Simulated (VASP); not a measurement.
# MgB2H8 (I-4m2) in VASP: further runs

One crystal, MgB2H8, is run at these levels: PBE, r2SCAN; tasks: electric field gradients.

All numbers are computed with VASP 6.6.1; they aren't measurements. Logs are shortened: lines on timing, memory, paths and dates and some standing lists are left out, and cuts for length are marked.

### 1 The structure

The structure is tetragonal, space group I-4m2 (No. 119). The conventional cell has a = 8.243 Å, b = 8.243 Å, c = 10.055 Å, α = 90.00°, β = 90.00°, γ = 90.00°. Mg (site symmetry -4m2) has 8 H at 2.03 to 2.08 Å as nearest neighbours. Mg (site symmetry -4m2) is surrounded by 8 H at 2.08 Å. B (site symmetry m) has 4 H at 1.22 to 1.23 Å as nearest neighbours. H (site symmetry m) is surrounded by 1 B at 1.22 Å. H (site symmetry m) has 1 B at 1.23 Å as nearest neighbours. H (site symmetry 1) has 1 B at 1.22 Å as nearest neighbours.

The cell comes from a database or a generator and needn't be the stable form of this composition.

### 2 Electric field gradients, PBE

INCAR reads:

```
SYSTEM = MgB2H8
PREC = Accurate
ENCUT = 520
EDIFF = 1E-8
ISMEAR = -1
SIGMA = 0.02
LREAL = Auto
LASPH = .True.
NELM = 80
ALGO = Fast
ISIF = 2
LWAVE = .False.
LCHARG = .False.
GGA = PE
LEFG = .True.
NBANDS = 33
```

KPOINTS reads:

```
regular mesh
0
Gamma
  5 5 5
  0 0 0
```

POSCAR reads:

```
MgB2H8
1.0
   -4.1216680000      4.1216680000      5.0276680000
    4.1216680000     -4.1216680000      5.0276680000
    4.1216680000      4.1216680000     -5.0276680000
Mg B H
2 4 16
Direct
    0.2500000000      0.7500000000      0.5000000000
    0.0000000000      0.0000000000      0.0000000000
    0.6188720000      0.8494645000      0.7694075000
    0.0800570000      0.8494645000      0.2305925000
    0.1505355000      0.3811280000      0.2305925000
    0.1505355000      0.9199430000      0.7694075000
    0.4799360000      0.7285950000      0.7513410000
    0.9772540000      0.7285950000      0.2486590000
    0.2714050000      0.5200640000      0.2486590000
    0.2714050000      0.0227460000      0.7513410000
    0.2721660000      0.9149580000      0.3572080000
    0.5577500000      0.9149580000      0.6427920000
    0.0850420000      0.7278340000      0.6427920000
    0.0850420000      0.4422500000      0.3572080000
    0.7182050000      0.0021820000      0.9670130000
    0.0351690000      0.7511920000      0.0329870000
    0.0351690000      0.0021820000      0.2839770000
    0.7182050000      0.7511920000      0.7160230000
    0.2488080000      0.2817950000      0.2839770000
    0.9978180000      0.9648310000      0.7160230000
    0.2488080000      0.9648310000      0.9670130000
    0.9978180000      0.2817950000      0.0329870000
```

Potentials or basis: VASP PAW PBE potentials, release 64 (Mg, B, H).

Command:

```console
cat potpaw_PBE.64/Mg/POTCAR potpaw_PBE.64/B/POTCAR potpaw_PBE.64/H/POTCAR > POTCAR
mpirun -np 1 vasp_std > vasp.out
```

OUTCAR:

```text
SYSTEM = MgB2H8
   PREC = Accurate
   ENCUT = 520
   EDIFF = 1E-8
   ISMEAR = -1
   LREAL = Auto
   LASPH = .True.
   NELM = 80
   ISIF = 2
   GGA = PE

 ion  position               nearest neighbor table
   1  0.250  0.750  0.500-  11 2.03  12 2.03  13 2.03  14 2.03   8 2.08  10 2.08   9 2.08   7 2.08
                             3 2.44   5 2.44   4 2.44   6 2.44
   2  0.000  0.000  0.000-  16 2.08  21 2.08  18 2.08  19 2.08  20 2.08  17 2.08  15 2.08  22 2.08
                             4 2.43   6 2.43   5 2.43   3 2.43
   3  0.619  0.849  0.769-  18 1.22  15 1.22   7 1.22  12 1.23   2 2.43   1 2.44
   4  0.080  0.849  0.231-  17 1.22  16 1.22   8 1.22  11 1.23   2 2.43   1 2.44
   5  0.151  0.381  0.231-  19 1.22  22 1.22   9 1.22  14 1.23   2 2.43   1 2.44
   6  0.151  0.920  0.769-  20 1.22  21 1.22  10 1.22  13 1.23   2 2.43   1 2.44
   7  0.480  0.729  0.751-   3 1.22   1 2.08
   8  0.977  0.729  0.249-   4 1.22   1 2.08
   9  0.271  0.520  0.249-   5 1.22   1 2.08
  10  0.271  0.023  0.751-   6 1.22   1 2.08
  11  0.272  0.915  0.357-   4 1.23   1 2.03
  12  0.558  0.915  0.643-   3 1.23   1 2.03
[... 8 lines left out ...]
  21  0.249  0.965  0.967-   6 1.22   2 2.08
  22  0.998  0.282  0.033-   5 1.22   2 2.08

  LATTYP: Found a body centered tetragonal cell.
 ALAT       =     8.2433360000
 C/A-ratio  =     1.2198139200

  Lattice vectors:

 A1 = (  -4.1216680000,   4.1216680000,   5.0276680000)
 A2 = (   4.1216680000,  -4.1216680000,   5.0276680000)
 A3 = (   4.1216680000,   4.1216680000,  -5.0276680000)

Analysis of symmetry for initial positions (statically):
=====================================================================
 Subroutine PRICEL returns:
 Original cell was already a primitive cell.

 Routine SETGRP: Setting up the symmetry group for a
 body centered tetragonal supercell.

 Subroutine GETGRP returns: Found  8 space group operations
 (whereof  8 operations were pure point group operations)
 out of a pool of 16 trial point group operations.

The static configuration has the point symmetry D_2d.

Analysis of symmetry for dynamics (positions and initial velocities):
=====================================================================
 Subroutine PRICEL returns:
 Original cell was already a primitive cell.

 Routine SETGRP: Setting up the symmetry group for a
 body centered tetragonal supercell.

 Subroutine GETGRP returns: Found  8 space group operations
 (whereof  8 operations were pure point group operations)
 out of a pool of 16 trial point group operations.

The dynamic configuration has the point symmetry D_2d.

 Subroutine INISYM returns: Found  8 space group operations
 (whereof  8 operations are pure point group operations),
 and found     1 'primitive' translations

----------------------------------------------------------------------------------------

                                     Primitive cell

  volume of cell :     341.6431

  direct lattice vectors                    reciprocal lattice vectors
    -4.121668000  4.121668000  5.027668000     0.000000000  0.121310110  0.099449685
     4.121668000 -4.121668000  5.027668000     0.121310110  0.000000000  0.099449685
     4.121668000  4.121668000 -5.027668000     0.121310110  0.121310110  0.000000000

  length of vectors
     7.697645076  7.697645076  7.697645076     0.156864218  0.156864218  0.171558403

  position of ions in fractional coordinates (direct lattice)
     0.250000000  0.750000000  0.500000000
     0.000000000  0.000000000  0.000000000
     0.618872000  0.849464500  0.769407500
     0.080057000  0.849464500  0.230592500
     0.150535500  0.381128000  0.230592500
     0.150535500  0.919943000  0.769407500
[... 14 lines left out ...]
     0.248808000  0.964831000  0.967013000
     0.997818000  0.281795000  0.032987000

  ion indices of the primitive-cell ions
   primitive index   ion index
                 1           1
                 2           2
                 3           3
                 4           4
                 5           5
                 6           6
[... 14 lines left out ...]
                21          21
                22          22

----------------------------------------------------------------------------------------

 KPOINTS: regular mesh

[... 46 lines left out ...]
   dimension x,y,z NGXF=   120 NGYF=  120 NGZF=  120
   ions per type =               2   4  16
   NGX,Y,Z   is equivalent  to a cutoff of  12.96, 12.96, 12.96 a.u.
   NGXF,Y,Z  is equivalent  to a cutoff of  25.92, 25.92, 25.92 a.u.
 SYSTEM =  MgB2H8
   PREC   = accura    normal or accurate (medium, high low for compatibility)
   ISTART =      0    job   : 0-new  1-cont  2-samecut
   ICHARG =      2    charge: 1-file 2-atom 10-const
   ISPIN  =      1    spin polarized calculation?
   LNONCOLLINEAR =      F non collinear calculations
   LSORBIT =      F    spin-orbit coupling
   LASPH  =      T    aspherical Exc in radial PAW
   ENCUT  =  520.0 eV  38.22 Ry    6.18 a.u.  14.31 14.31 14.31*2*pi/ulx,y,z
   NELM   =     80;   NELMIN=  2; NELMDL= -5     # of ELM steps
   EDIFF  = 0.1E-07   stopping-criterion for ELM
   LREAL  =      T    real-space projection
   EDIFFG = 0.1E-06   stopping-criterion for IOM
   NSW    =      0    number of steps for IOM
   IBRION =     -1    ionic relax: 0-MD 1-quasi-New 2-CG
   NFREE  =      0    steps in history (QN), initial steepest desc. (CG)
   ISIF   =      2    stress and relaxation
   ISYM   =      2    0-nonsym 1-usesym 2-fastsym
   POTIM  = 0.5000    time-step for ionic-motion
   TEBEG  =    0.0;   TEEND  =   0.0 temperature during run
   PSTRESS=    0.0 pullay stress
   NELECT =      32.0000    total number of electrons
   NUPDOWN=      -1.0000    fix difference up-down
   EMIN   =  10.00;   EMAX   =-10.00  energy-range for DOS
   EFERMI =   0.00;   METHOD = LEGACY
   ISMEAR =    -1;   SIGMA  =   0.02  broadening in eV -4-tet -1-fermi 0-gaus
   EFERMI_NEDOS =   21; number of points for ismear=-14 and -15
   IALGO  =     68    algorithm
   IMIX   =      4    mixing-type and parameters
     AMIX     =   0.40;   BMIX     =  1.00
     AMIX_MAG =   1.60;   BMIX_MAG =  1.00
  volume/ion in A,a.u.               =      15.53       104.80
  Fermi-wavevector in a.u.,A,eV,Ry     =   0.743477  1.404967  7.520721  0.552757
  Thomas-Fermi vector in A             =   1.838601
   LORBIT       =      0    0 simple, 1 ext, 2 COOP (PROOUT), +10 PAW based schemes
   GGA     = PE    functional components
   LHFCALC =     F    Hartree Fock is set to
   AEXX    =    0.0000 exact exchange contribution
   IVDW    =     0    specifies the selected vdW correction
   LEPSILON=     F    determine dielectric tensor
   LRPA    =     F    only Hartree local field effects (RPA)
 non-spin polarized calculation
 RMM-DIIS sequential band-by-band and
  energy-cutoff  :      520.00
  volume of cell :      341.64
 maximum number of plane-waves:      9255
 NGX is ok and might be reduce to    60
   NGX = 29   NGY = 29   NGZ = 29

 number of electron      31.9999997 magnetization

 Free energy of the ion-electron system (eV)
  ---------------------------------------------------
  ext. energy  EPLUGINS =         0.00000000
  ---------------------------------------------------
  free energy    TOTEN  =       -88.97727058 eV

  energy without entropy =      -88.97727058  energy(sigma->0) =      -88.97727058

 E-fermi :  -5.0061     XC(G=0):  -5.2550

 val. band max:       -5.4227774835   @ k =   0.0000   0.0000   0.0000
 cond. band min:       1.1551262603   @ k =   0.0000   0.0000   0.0000
 fundamental gap:      6.5779037438
 Fermi energy:        -5.0060896891

 k-point     1 :       0.0000    0.0000    0.0000
  band No.  band energies     occupation
      1     -12.2488      2.00000
      2     -11.1855      2.00000
      3     -11.1855      2.00000
      4     -11.0750      2.00000
      5      -8.3589      2.00000
      6      -7.1588      2.00000
[... 547 lines left out ...]
     27       4.1872      0.00000
     28       4.1872      0.00000
 [bands above 28 left out]

------------------------ aborting loop because EDIFF is reached ----------------------------------------

  FORCE on cell =-STRESS in cart. coord.  units (eV):
  Direction    XX          YY          ZZ          XY          YZ          ZX
  --------------------------------------------------------------------------------------
  -------------------------------------------------------------------------------------
  Total       -0.6333700     -0.6333700     -0.5194955      0.0000000     -0.0000000      0.0000000
  in kB       -2.9702670     -2.9702670     -2.4362384      0.0000000     -0.0000000      0.0000000
  external PRESSURE =      -2.7922575 kB  Pullay stress =       0.0000000 kB

 VOLUME and BASIS-vectors are now :
 -----------------------------------------------------------------------------
  energy-cutoff  :      520.00
  volume of cell :      341.64
      direct lattice vectors                 reciprocal lattice vectors
    -4.121668000  4.121668000  5.027668000     0.000000000  0.121310110  0.099449685
     4.121668000 -4.121668000  5.027668000     0.121310110  0.000000000  0.099449685
     4.121668000  4.121668000 -5.027668000     0.121310110  0.121310110  0.000000000

 POSITION                                       TOTAL-FORCE (eV/Angst)
 -----------------------------------------------------------------------------------
      4.12167      0.00000      2.51383         0.000000     -0.000000      0.000000
      0.00000      0.00000      0.00000         0.000000     -0.000000      0.000000
      4.12167      2.22082      3.51398         0.000000     -0.077999      0.026630
      4.12167     -2.22082      3.51398         0.000000      0.077999      0.026630
      1.90085      0.00000      1.51369         0.077999     -0.000000     -0.026630
      6.34248     -0.00000      1.51369        -0.077999     -0.000000     -0.026630
[... 14 lines left out ...]
      6.93692      1.03450      1.23995         0.012951      0.042085     -0.014889
     -2.81525      3.08717      6.26762        -0.012951     -0.042085     -0.014889
 -----------------------------------------------------------------------------------
    total drift:                               -0.000000      0.000000     -0.000000

  FREE ENERGIE OF THE ION-ELECTRON SYSTEM (eV)
  ---------------------------------------------------
  free  energy   TOTEN  =       -88.9772705806 eV

  energy  without entropy=      -88.9772705805  energy(sigma->0) =      -88.97727058

 Electric field gradients (V/A^2)
---------------------------------------------------------------------
 ion       V_xx      V_yy      V_zz      V_xy      V_xz      V_yz
---------------------------------------------------------------------
   1      -2.120    -2.120     4.240    -0.000    -0.000    -0.000
   2       2.352     2.352    -4.704     0.000     0.000     0.000
   3      -2.344     3.188    -0.844     0.000    -0.000     0.555
   4      -2.344     3.188    -0.844     0.000     0.000    -0.555
   5       3.188    -2.344    -0.844     0.000     0.555    -0.000
   6       3.188    -2.344    -0.844     0.000    -0.555     0.000
[... 14 lines left out ...]
  21      -1.556     9.021    -7.465    10.389    -4.814    -4.641
  22      -1.556     9.021    -7.465    10.389     4.814     4.641
---------------------------------------------------------------------

 Electric field gradients after diagonalization (V/A^2)
 (convention: |V_zz| > |V_xx| > |V_yy|)
----------------------------------------------------------------------
 ion       V_xx      V_yy      V_zz     asymmetry (V_yy - V_xx)/ V_zz
----------------------------------------------------------------------
   1      -2.120    -2.120     4.240       0.000
   2       2.352     2.352    -4.704       0.000
   3      -2.344    -0.918     3.263       0.437
   4      -2.344    -0.918     3.263       0.437
   5      -2.344    -0.918     3.263       0.437
   6      -2.344    -0.918     3.263       0.437
[... 14 lines left out ...]
  21     -10.288    -6.815    17.103       0.203
  22     -10.288    -6.815    17.103       0.203
----------------------------------------------------------------------

           NMR quadrupolar parameters

 Cq : quadrupolar parameter    Cq=e*Q*V_zz/h
 eta: asymmetry parameters     (V_yy - V_xx)/ V_zz
 Q  : nuclear electric quadrupole moment in mb (millibarn)
----------------------------------------------------------------------
 ion       Cq(MHz)       eta       Q (mb)
----------------------------------------------------------------------
   1       0.010       0.000       1.000
   2      -0.011       0.000       1.000
   3       0.008       0.437       1.000
   4       0.008       0.437       1.000
   5       0.008       0.437       1.000
   6       0.008       0.437       1.000
[... 14 lines left out ...]
  21       0.041       0.203       1.000
  22       0.041       0.203       1.000
----------------------------------------------------------------------
```

Wall time 4.8 min (1 thread of Intel Xeon 6975P-C (Granite Rapids), shared host); peak memory 0.54 GiB.

What came out:

```yaml
Free_energy: -88.9773 eV
Pressure: -0.3 GPa
Largest_force: 0.082 eV/Å
Band_gap_on_the_k_mesh: 6.58 eV, direct
```

Forces on the atoms (eV/Å):
```
Mg   0.000  0.000  0.000
Mg   0.000  0.000  0.000
B    0.000 -0.078  0.027
B    0.000  0.078  0.027
B    0.078  0.000 -0.027
B   -0.078  0.000 -0.027
H    0.000  0.013 -0.020
H    0.000 -0.013 -0.020
H   -0.013  0.000  0.020
H    0.013  0.000  0.020
H    0.000 -0.026 -0.008
H    0.000  0.026 -0.008
H    0.026  0.000  0.008
H   -0.026  0.000  0.008
H    0.042  0.013  0.015
H   -0.042 -0.013  0.015
H    0.042 -0.013  0.015
H   -0.042  0.013  0.015
H   -0.013  0.042 -0.015
H    0.013 -0.042 -0.015
H    0.013  0.042 -0.015
H   -0.013 -0.042 -0.015
```

Levels at points of the mesh, in eV from the valence-band top:
```csv
k point,band 14,band 15,band 16,band 17,band 18,band 19
"(0.00, 0.00, 0.00)",-0.30,-0.30,0.00,6.58,7.12,7.35
```

Electric field gradients, principal values (V/Å²):
| atom | Vxx | Vyy | Vzz |
| --- | --- | --- | --- |
| 1 Mg | -2.120 | -2.120 | 4.240 |
| 2 Mg | 2.352 | 2.352 | -4.704 |
| 3 B | -0.918 | -2.344 | 3.263 |
| 4 B | -0.918 | -2.344 | 3.263 |
| 5 B | -0.918 | -2.344 | 3.263 |
| 6 B | -0.918 | -2.344 | 3.263 |
| 7 H | -6.735 | -10.372 | 17.108 |
| 8 H | -6.735 | -10.372 | 17.108 |
| 9 H | -6.735 | -10.372 | 17.108 |
| 10 H | -6.735 | -10.372 | 17.108 |
| 11 H | -6.112 | -10.131 | 16.243 |
| 12 H | -6.112 | -10.131 | 16.243 |
| 13 H | -6.112 | -10.131 | 16.243 |
| 14 H | -6.112 | -10.131 | 16.243 |
| 15 H | -6.815 | -10.288 | 17.103 |
| 16 H | -6.815 | -10.288 | 17.103 |
| 17 H | -6.815 | -10.288 | 17.103 |
| 18 H | -6.815 | -10.288 | 17.103 |
| 19 H | -6.815 | -10.288 | 17.103 |
| 20 H | -6.815 | -10.288 | 17.103 |
| 21 H | -6.815 | -10.288 | 17.103 |
| 22 H | -6.815 | -10.288 | 17.103 |

Caveat: an odd mesh through Γ misses points on the zone boundary, where band edges often lie.

(Part 1 of 3 ends here.)
